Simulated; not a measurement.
# NMR crystallography of BaTiO3 with Sr replacing Ba: given against relaxed positions

Start: a supercell of BaTiO3 (cubic perovskite type, Pm-3m) built from a refined structure from the COD, with all atoms left at the host's positions.

Space group Pm-3m (No. 221); a = 8.0120 Å.

| site | Wyckoff | site symmetry | x | y | z |
| --- | --- | --- | --- | --- | --- |
| Sr | 1a | m-3m | 0.0000 | 0.0000 | 0.0000 |
| Ba2 | 3d | 4/mm.m | 0.0000 | 0.0000 | 0.5000 |
| Ba4 | 3c | 4/mm.m | 0.0000 | 0.5000 | 0.5000 |
| Ba8 | 1b | m-3m | 0.5000 | 0.5000 | 0.5000 |
| Ti | 8g | .3m | 0.7500 | 0.7500 | 0.7500 |
| O17 | 12i | m.m2 | 0.0000 | 0.7500 | 0.7500 |
| O21 | 12j | m.m2 | 0.5000 | 0.7500 | 0.7500 |

One atom of each set is listed.

Computed with an electronic-structure code: DFT, PBE, plane waves and PAW, scalar-relativistic, 420 eV cutoff, Γ-centred 3×3×3 k-points, Fermi–Dirac smearing 0.01 eV.

The largest force at the start is 0.22 eV/Å. Relaxing the ions at fixed cell moves them by 0.030 Å at most (atom 17, O) and 0.019 Å rms.

```tsv
site	moved (Å)	first shell before	first shell after	V_zz before (10²¹ V/m²)	η before
Sr	0.000	12 O at 2.83 Å	12 O at 2.80 Å	0.00	–
Ba2	0.000	12 O at 2.83 Å	12 O at 2.82–2.83 Å	-0.28	0.00
Ba4	0.000	12 O at 2.83 Å	12 O at 2.83–2.86 Å	-0.11	0.00
Ti	0.016	6 O at 2.00 Å	6 O at 1.99–2.01 Å	0.037	0.00
O17	0.030	2 Ti at 2.00 Å, angle 180°	2 Ti at 1.99 Å, angle 179°	2.45	0.22
O21	0.011	2 Ti at 2.00 Å, angle 180°	2 Ti at 2.01 Å, angle 180°	2.59	0.01
```

**Question.** What are V_zz and η after the relaxation?

**Answer.** 

```json
{"site": "Sr", "V_zz after": "0.00", "η after": "–", "change of V_zz": "0.00"}
{"site": "Ba2", "V_zz after": "-0.49", "η after": "0.00", "change of V_zz": "-0.21"}
{"site": "Ba4", "V_zz after": "-1.12", "η after": "0.00", "change of V_zz": "-1.01"}
{"site": "Ti", "V_zz after": "-0.17", "η after": "0.00", "change of V_zz": "-0.20"}
{"site": "O17", "V_zz after": "2.44", "η after": "0.17", "change of V_zz": "-0.01"}
{"site": "O21", "V_zz after": "2.60", "η after": "0.02", "change of V_zz": "+0.01"}
```

The largest change of V_zz is on Ba4, from -0.11 to -1.12. V_zz changes sign on Ti (same axis). Other sites without a gradient aren't listed.

The defect repeats with the cell of 40 atoms, so it feels its images: sites between two images don't show the values beside a lone defect, and zeros or small values of η there can come from the images' arrangement. O carries a gradient in the pure host already, so the values there aren't the defect's effect alone. This high-symmetry form of BaTiO3 is unstable when cold, to polar off-centring of Ti. The symmetry of the cell holds that distortion back, wholly or in part, and it would change the field gradients, the more the larger the distortion. Without spin–orbit coupling (the program notes it for Ba) the gradients can shift by some per cent, and by up to a factor of two, as the program warns.
Before: The neighbours have not yet relaxed around the defect (largest force 0.22 eV/Å), so a real crystal will differ.
After: The relaxation keeps the site symmetry m-3m of the start, so the impurity can't leave its site; a start off the site could end lower.

Run times: of two timed runs behind this (inputs of 40 atoms), the shorter took 53 s of wall time and the longer 2.2 min, on one thread of Arm Neoverse V1. Launch command: `dft run input.yaml --threads 1 --pin off --max-ram 3072MiB --backend cpu --events-out ev --progress --plain --runs-dir out`. The machines were shared with other jobs. The program was a development build.
